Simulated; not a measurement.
KCaF₃: Electric field gradients

The cell is a computed structure from the Materials Project (it need not be an observed phase), taken as it stands.

```
CELL_PARAMETERS angstrom
6.22474 0.00000 0.00000
0.00000 8.87410 0.00000
-0.04294 0.00000 6.27250
ATOMIC_POSITIONS crystal
K 0.00041 0.25000 0.46975
K 0.99959 0.75000 0.53025
K 0.50265 0.25000 0.97547
K 0.49735 0.75000 0.02453
Ca 0.00000 0.50000 0.00000
Ca 0.00000 0.00000 0.00000
Ca 0.50000 0.50000 0.50000
Ca 0.50000 0.00000 0.50000
F 0.06474 0.25000 0.03806
F 0.93526 0.75000 0.96194
F 0.43104 0.25000 0.49666
F 0.56896 0.75000 0.50334
F 0.30024 0.52322 0.79922
F 0.69976 0.47678 0.20078
F 0.69976 0.02322 0.20078
F 0.30024 0.97678 0.79922
F 0.79761 0.45758 0.70272
F 0.20239 0.54242 0.29728
F 0.20239 0.95758 0.29728
F 0.79761 0.04242 0.70272
```

Sites (sets of like atoms) are named by element and the number of their first atom in this list.

The numbers come from a DFT calculation (PBE, plane waves and PAW, scalar-relativistic, 420 eV cutoff, Γ-centred 4×3×4 k-points, Fermi–Dirac smearing 0.02 eV).

V_zz is the principal component of the electric field gradient with the largest magnitude, η = (V_xx − V_yy)/V_zz and C_Q = eQV_zz/h. Directions are in the Cartesian axes of the cell vectors above, for the atom listed; none is given where the gradient is under 0.02 or η is above 0.95.

```
site  first atom                                          first shell  V_zz (10²¹ V/m²)     η  direction of V_zz (x, y, z)
  K1           1          4 F at 2.67–2.74 Å; also 4 F at 3.08–3.22 Å             -1.75  0.78              0.73 0.00 -0.68
  K3           3              10 F at 2.74–3.52 Å; also 2 F at 3.79 Å              1.18  0.25              -0.53 0.00 0.85
 Ca5           5                                        6 F at 2.27 Å             -0.27  0.62              0.87 -0.42 0.25
 Ca7           7                                   6 F at 2.26–2.27 Å             -0.18  0.40              0.33 0.94 -0.07
  F9           9  2 Ca at 2.27 Å, angle 156°; also 2 K at 2.74–2.76 Å              1.31  0.32               0.00 1.00 0.00
 F11          11  2 Ca at 2.26 Å, angle 158°; also 3 K at 2.68–3.30 Å              1.20  0.23               0.00 1.00 0.00
 F13          13  2 Ca at 2.27 Å, angle 155°; also 3 K at 2.74–3.22 Å              1.28  0.38             0.73 -0.05 -0.69
 F17          17  2 Ca at 2.27 Å, angle 151°; also 3 K at 2.67–3.12 Å              1.39  0.35               0.71 0.02 0.70
```

At F9, F13 and F17 V_zz runs parallel to the line that joins its two neighbours (within 4°) in each case. At F11 V_zz points along the line of its two bonds (within 1°).

The run took 23 s of wall time (23 s of CPU time) and 0.96 GiB at its peak, on 1 thread of AMD EPYC 9R45 (Zen 5) (x86_64; 90 cores open to the job, memory cap 2.5 GiB, no GPU), a shared host with a load of 0.5 a core.
